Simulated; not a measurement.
# SmSb (Fm-3m): settings compared

The runs below take SmSb through band structure, single point, equation of state, with PBEsol, BLYP+D3(BJ).

Everything below comes from runs of the program. Logs are shortened: lines on timing, memory, paths and dates and some standing lists are left out, and cuts for length are marked.

## Step 1: The crystal as given

It takes space group Fm-3m (No. 225, cubic). The conventional cell has a = 6.268 Å, b = 6.268 Å, c = 6.268 Å, α = 90.00°, β = 90.00°, γ = 90.00°. Sm (site symmetry m-3m) is surrounded by 6 Sb at 3.13 Å. Sb (site symmetry m-3m) is surrounded by 6 Sm at 3.13 Å.

## Step 2: Band structure, PBEsol, collinear spin, ferromagnetic start

File input.yaml:

```yaml
crystal:
  lattice:
    - [0.0, 3.134, 3.134]
    - [3.134, 0.0, 3.134]
    - [3.134, 3.134, 0.0]
  atoms:
    - { symbol: Sm, position: [0.5, 0.5, 0.5], spin: 5.0 }
    - { symbol: Sb, position: [0.0, 0.0, 0.0] }
hamiltonian:
  xc: pbesol
  pseudopotentials: { kind: paw }
magnetization:
  spin_polarized: true
kpoints:
  mp_grid: { grid: [7, 7, 7] }
  band_path:
    path:
      - [[0.0, 0.0, 0.0], [0.5, 0.0, 0.5], [0.5, 0.25, 0.75], [0.375, 0.375, 0.75], [0.0, 0.0, 0.0], [0.5, 0.5, 0.5], [0.625, 0.25, 0.625], [0.5, 0.25, 0.75], [0.5, 0.5, 0.5], [0.375, 0.375, 0.75]]
      - [[0.625, 0.25, 0.625], [0.5, 0.0, 0.5]]
    npoints: 14
scf:
  occupations: { method: fermi_dirac, width: 0.05 }
  n_extra_bands: 6
output:
  forces: true
  stress: true
  eigenvalues: true
  fatbands: false
```

Potentials or basis: built-in PAW.

Command:

```
$ dft run input.yaml --threads 2 --pin off --max-ram 5120MiB --backend cpu --events-out ev --progress --plain --runs-dir out
```

The program printed:

```text
Warning: where this run starts from atoms, the 4f shell of Sm (site 0, from 0) starts with a moment of 5.22 μB, by Hund's first rule and in the place of the 5.00 μB that the deck gives it, the electrons of either spin spread evenly over its orbitals. The first iterations hold it so, then one of them chooses the order of the orbitals in the run's own bands; that SCF has its whole band count from the start. To start from spheres of the given moment, with no order chosen, type scf.initial_density.shell_occupations: []
Warning: RAYON_NUM_THREADS=2 ignored (pool sized by the plan → 2); use --threads N
scf.n_extra_bands = 6 over 16 filled bands (N_el = 31.0): the run solves 22 bands
Engine: dft, aarch64-unknown-linux-gnu
Pseudopotentials: kind: paw
Pseudopotential: Sm, paw, valence charge 16, recommended cutoff 420 eV (normal), Sm.paw
Pseudopotential: Sb, paw, valence charge 15, recommended cutoff 420 eV (normal), Sb.paw
Functional definition: PBEsol
  exchange = pbesol_x
  correlation = pbesol_c
Crystal: 2 atoms, lattice volume = 61.564 Å³
Basis set: ecut = 420 eV, 1243 PW (Γ), exchange–correlation on 60×60×60 points (8 copies of the dense FFT grid, shifted against one another)
Bands: 22, of which v1, the nominal top of the filled ones, is band 16 counted from 1 (15 counted from 0)
Symmetry: 48 space group operations
Space group: Fm-3m (ITA 225), of the structure as read, at distance tolerance 3.9e-5 Å
Magnetic group: BNS 225.116 (UNI 1618), of the structure as read, at distance tolerance 3.9e-5 Å
k-points: 20 of 343
Non-local potential: Sm, projectors of the file, l = 0: 3, l = 1: 2, l = 2: 2, l = 3: 3
Non-local potential: Sb, projectors of the file, l = 0: 2, l = 1: 2, l = 2: 2, l = 3: 2
PAW form: soft (Blöchl's): semilocal exchange-correlation on the pseudo side does not see the compensation charge
PAW frozen core: Sm, regenerated for the run's functional, and the local potential with it (the file was generated under x = pbe(κ = 0.804, μ = 0.2195149727645171), c = pbe(β = 0.06672455060314922))
PAW frozen core: Sb, regenerated for the run's functional, and the local potential with it (the file was generated under x = pbe(κ = 0.804, μ = 0.2195149727645171), c = pbe(β = 0.06672455060314922))
PAW one-centre angular grid: Sm, 590 points (default); XC on 64 Gauss nodes
PAW one-centre angular grid: Sb, 590 points (default); XC on 64 Gauss nodes
Initial density: superposition of atomic densities (chi_scale 0.1, normalization cell, long waves kept (reshape's long-wave potential 0.00 eV rms))
Initial wavefunctions: pseudopotential atomic-orbital guess
Functional: x = pbesol(κ = 0.804, μ = 0.12345679012345678), c = pbesol(β = 0.046)
SCF iter   1: F=—  HF=-14560.743312 eV  |F-HF|=—  |Δ(HF+E_count)|=         —  Δρ=4.46e-2 (↑4.46e-2 ↓1.79e-2)  dr2=3.27e0  dr2_m=2.19e-1  M=5.461 μB ∫|m|=5.608 μB  β_m=0.30  ethr=3.10e-3  ⟨swp⟩=5.9  Hψ=3960  notcnv=0  defer=3
preconditioner: auto → Kerker (q_TF=auto, 2.433 Å⁻¹)  [metal: Δε(μ)=0.048 eV  Ē_g=15.110 eV  σ=0.050 eV  W_gap=0.23  n_scr=14 (ndim 8)  ℏωp=25.5 eV  f_vac=0.000  D(μ)=5.51/eV (n_scr^D=64)]
spin=Collinear: Kerker preconditioning applied to the charge; magnetization (m = ρ↑ − ρ↓) channel mixes plain (no charge-response kernel on spin).
SCF iter   2: F=—  HF=-14557.830098 eV  |F-HF|=—  |Δ(HF+E_count)|=    2.91e0  Δρ=2.55e-2 (↑2.55e-2 ↓1.23e-2)  dr2=1.36e0  dr2_m=6.10e-2  M=5.403 μB ∫|m|=5.587 μB  β_m=0.46  ethr=3.10e-3  ⟨swp⟩=3.5  Hψ=2056  notcnv=0  defer=3
SCF iter   3: F=—  HF=-14555.444618 eV  |F-HF|=—  |Δ(HF+E_count)|=    2.39e0  Δρ=8.67e-3 (↑8.67e-3 ↓5.09e-3)  dr2=2.07e-1  dr2_m=4.47e-3  M=5.371 μB ∫|m|=5.607 μB  β_m=0.59  ethr=3.10e-3  ⟨swp⟩=4.1  Hψ=2206  notcnv=0  defer=4
SCF iter   4: F=—  HF=-14554.761785 eV  |F-HF|=—  |Δ(HF+E_count)|=         —  Δρ=1.98e-3 (↑1.88e-3 ↓1.98e-3)  dr2=1.50e-2  dr2_m=6.19e-5  M=5.364 μB ∫|m|=5.646 μB  β_m=0.59  ethr=6.69e-4  ⟨swp⟩=3.4  Hψ=2080  notcnv=0  defer=20
Mixer restart at iter 4: flushing history
SCF iter   5: F=—  HF=-14554.746427 eV  |F-HF|=—  |Δ(HF+E_count)|=   1.54e-2  Δρ=1.29e-3 (↑1.27e-3 ↓1.29e-3)  dr2=6.89e-3  dr2_m=2.04e-5  M=5.366 μB ∫|m|=5.651 μB  β_m=0.79  ethr=4.84e-5  ⟨swp⟩=1.9  Hψ=1295  notcnv=0  defer=26
SCF iter   6: F=—  HF=-14554.740750 eV  |F-HF|=—  |Δ(HF+E_count)|=         —  Δρ=6.20e-3 (↑6.20e-3 ↓2.69e-4)  dr2=2.99e-3  dr2_m=5.42e-3  M=5.376 μB ∫|m|=5.649 μB  β_m=0.79  ethr=2.22e-5  ⟨swp⟩=2.3  Hψ=1750  notcnv=0  defer=28
Mixer restart at iter 6: flushing history
[... 14 lines left out ...]
NSCF: frozen V_eff on 142 k-points
SCF converged after 16 iterations
Magnetization: 5.3705 μB (18.1852 up, 12.8148 down)
Absolute magnetization: 5.6335 μB (∫|ρ↑−ρ↓|, with the PAW one-centre terms)
Spin contamination: 0.1529 ħ² per cell (⟨S²⟩ above its minimum at these occupations)
Per-site moments (μB) at R_I (Å): [(5.4295854962824075, 1.292775), (-0.10601143110695764, 1.292775)]
Free energy (F): -14554.751457 eV
Harris-Foulkes:  -14554.751457 eV  (|F-HF|=5.14e-8)
Internal energy: -14554.653932 eV  (E = F + TS)
E sigma→0 (E₀):  -14554.702695 eV
Entropy (-TS):   -0.097525 eV (-48.763 meV/atom)
Fermi energy:    10.204700 eV
--- Per-component energies (eV) ---
  E_band       = -168.408614
  E_kinetic    = 547.205308
  E_local      = -3104.127088  (includes V_loc(G=0)·N_el)
  E_nonlocal   = 760.400272
  E_hartree    = 1314.025879
  E_xc         = -314.877544
  E_vxc        = -291.803672  (∫ρ·V_xc dr)
  E_paw        = -10624.121892  (= ΣΔE_a)
  E_vpaw       = -708.144163  (= ΣTr[D̂ρ^β])
  E_aug_tail   = -0.000002  (compensation charges beyond the density's cutoff)
  E_ewald      = -3134.002481
  E_core_change = 0.843615  (= ΣΔE_core)
  E_smearing   = -0.097525  (= −TS)
  E_closure    = -0.000000  (closes the sum)
  Σ components = -14554.751457   (vs F -14554.751457, Δ=0.00e0)
--- Forces (eV/Å), atoms counted from 1 ---
  atom   1  Sm     0.00000000    -0.00000000     0.00000000
  atom   2  Sb    -0.00000000     0.00000000    -0.00000000
  max |Σ_I F_I| component: 6.88e-29 eV/Å
--- Stress (GPa, compression-positive) ---
        0.943618      -0.000000       0.000000
        0.000000       0.943618       0.000000
        0.000000       0.000000       0.943618
  P = ⅓ Tr σ = 0.9436 GPa (9.436 kbar)
--- Band table (eV; the first three rows and the last of 40) ---
  k-point 0 ↑: bands = ["-29.3369", "-17.2554", "-17.2554", "-17.2239", "-17.2239", "-17.2239", "-8.8044", "-8.8044", "-8.8044", "1.1205", "9.7271", "9.7271", "9.7271", "9.9698", "9.9698", "9.9698", "10.1259", "12.0869", "12.0869", "12.0869", "12.1282", "12.1282"]
  k-point 1 ↑: bands = ["-29.3354", "-17.2561", "-17.2561", "-17.2237", "-17.2234", "-17.2234", "-8.8443", "-8.8038", "-8.8038", "1.3433", "9.4051", "9.6668", "9.6668", "9.9508", "9.9508", "9.9706", "10.1272", "10.7228", "11.0271", "11.0271", "12.4997", "12.4997"]
  k-point 2 ↑: bands = ["-29.3321", "-17.2579", "-17.2579", "-17.2234", "-17.2223", "-17.2223", "-8.9316", "-8.8026", "-8.8026", "1.9142", "8.1333", "9.4062", "9.4062", "9.9164", "9.9164", "9.9723", "10.1101", "10.2485", "10.3241", "10.3241", "13.1040", "13.2325"]
  k-point 19 ↓: bands = ["-26.8688", "-17.2775", "-17.2729", "-17.2448", "-17.2436", "-17.2413", "-7.1310", "-7.1307", "-7.0391", "2.3092", "8.4607", "8.8958", "9.3304", "12.8894", "13.4164", "13.6106", "13.7211", "13.7318", "13.7459", "13.9689", "14.2846", "14.8091"]
```

It took 7.6 s on 2 threads of Arm Neoverse V2, shared host; peak memory 0.43 GiB.

What came out:

* Free energy: -14554.7515 eV
* Pressure: 0.9 GPa
* Band gap on the k mesh: none (metal or under the smearing width)
* Net moment: 5.37 μB per cell
* Absolute moment: 5.63 μB per cell
* Site moments: Sm +5.43; Sb -0.11 μB

Levels at the corners of the path, in eV from the Fermi level:
Spin up:
| point | band 15 | band 16 | band 17 | band 18 | band 19 | band 20 | band 21 | band 22 |
| --- | --- | --- | --- | --- | --- | --- | --- | --- |
| Γ | -0.23 | -0.23 | -0.08 | 1.88 | 1.88 | 1.88 | 1.92 | 1.92 |
| X | -0.17 | -0.17 | -0.11 | 0.02 | 0.24 | 0.73 | 0.73 | 3.69 |
| W | -0.30 | -0.12 | -0.11 | -0.11 | -0.07 | 0.02 | 3.35 | 3.35 |
| K | -0.28 | -0.16 | -0.11 | -0.10 | 0.02 | 0.12 | 1.98 | 4.36 |
| Γ | -0.23 | -0.23 | -0.08 | 1.88 | 1.88 | 1.88 | 1.92 | 1.92 |
| L | -0.31 | -0.23 | -0.13 | -0.08 | -0.08 | 0.01 | 4.07 | 4.07 |
| U | -0.28 | -0.16 | -0.11 | -0.10 | 0.02 | 0.12 | 1.98 | 4.36 |
| W | -0.30 | -0.12 | -0.11 | -0.11 | -0.07 | 0.02 | 3.35 | 3.35 |
| L | -0.31 | -0.23 | -0.13 | -0.08 | -0.08 | 0.01 | 4.07 | 4.07 |
| K | -0.28 | -0.16 | -0.11 | -0.10 | 0.02 | 0.12 | 1.98 | 4.36 |
| U | -0.28 | -0.16 | -0.11 | -0.10 | 0.02 | 0.12 | 1.98 | 4.36 |
| X | -0.17 | -0.17 | -0.11 | 0.02 | 0.24 | 0.73 | 0.73 | 3.69 |
Spin down:
```tsv
point	band 11	band 12	band 13	band 14	band 15	band 16
Γ	0.93	0.93	0.93	2.38	2.38	2.38
X	-1.54	0.10	0.10	0.57	3.40	3.45
W	-1.40	-1.23	-1.23	3.00	3.00	3.40
K	-1.65	-1.42	-0.50	2.01	3.36	3.43
Γ	0.93	0.93	0.93	2.38	2.38	2.38
L	-3.21	-1.03	-1.03	2.94	3.45	3.48
U	-1.65	-1.42	-0.50	2.01	3.36	3.43
W	-1.40	-1.23	-1.23	3.00	3.00	3.40
L	-3.21	-1.03	-1.03	2.94	3.45	3.48
K	-1.65	-1.42	-0.50	2.01	3.36	3.43
U	-1.65	-1.42	-0.50	2.01	3.36	3.43
X	-1.54	0.10	0.10	0.57	3.40	3.45
```

Caveat: the magnetic or orbital state may not be the lowest; spin-orbit coupling is left out, which moves the levels of the heavy elements; without U or exact exchange the f levels are misplaced, which can close gaps and shift moments and volumes; the PAW data sets come from PBE, with cores solved anew for the run's functional, which leaves a small shift of forces and pressure.

(Part 1 of 2 ends here.)
